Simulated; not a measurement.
Crystal: MgSi.

```
Si Mg
1.0
     5.33040   -1.48281    0.00000
     5.33040    1.48281    0.00000
    -1.65271    0.00000    4.48063
Si Mg
2 2
Direct
  0.34752 0.34752 0.15837
  0.65248 0.65248 0.84163
  0.10579 0.10579 0.31405
  0.89421 0.89421 0.68595
```

The cell comes from a database or a generator and needn't be the stable form of this composition.

Base run:

```yaml
Program: an electronic-structure code
Functional: PBEsol
Potentials_or_basis: all-electron LAPW, scalar-relativistic
Cutoff: 165 eV
Density_cutoff: 659 eV
Basis_error_allowed: 0.001 eV/atom
k_mesh: 9 × 9 × 6
Occupations: fermi-dirac, width 0.05 eV
Spin: no spin polarisation
```

Its results: pressure -1.0 GPa; largest force 0.177 eV/Å.

Q: The run is repeated on the same cell with these changes: functional from PBEsol to LDA; basis error allowed from 0.001 eV/atom to 0.002 eV/atom. What comes out?

A: Pressure -2.7 GPa; largest force 0.199 eV/Å.

Not every run made on this cell is shown here.

Wall-clock times with 4 atoms in the input: LDA band structure, 14 s on 2 threads of Arm Neoverse V1; PBEsol single point, 16 s on 2 threads of Arm Neoverse V2. The times give a sense of scale, and aren't a controlled comparison. The hosts were shared, and the program was a development build.
